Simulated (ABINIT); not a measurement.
The system is TlCl.

```
CELL_PARAMETERS angstrom
3.83400 0.00000 0.00000
0.00000 3.83400 0.00000
0.00000 0.00000 3.83400
ATOMIC_POSITIONS crystal
Tl 0.00000 0.00000 0.00000
Cl 0.50000 0.50000 0.50000
```

Base run:

```yaml
Program: ABINIT 10.8.3 (patched build)
Functional: LDA-PZ
Potentials_or_basis: JTH PAW LDA v2.0
Cutoff: 680 eV
k_mesh: 7 × 7 × 7
Occupations: fermi-dirac, width 0.05 eV
Spin: no spin polarisation
```

Its results: pressure -3.5 GPa.

Problem. After a change of settings the same cell gave: pressure -1.4 GPa. Which change was it?
A. functional from LDA-PZ to PBEsol; potentials or basis from JTH PAW LDA v2.0 to PseudoDojo NC SR PBEsol v0.4 stringent; cutoff from 680 eV to 1197 eV; valence electrons from 20 to 28
B. functional from LDA-PZ to LDA
C. functional from LDA-PZ to AM05; potentials or basis from JTH PAW LDA v2.0 to JTH PAW PBE v2.0

Solution. A.

Timing: 4 timed runs behind this (inputs of 2 atoms) took 55 s to 1.9 min of wall time each, on one thread of Intel Xeon Platinum 8488C (Sapphire Rapids). The hosts were shared with other jobs.
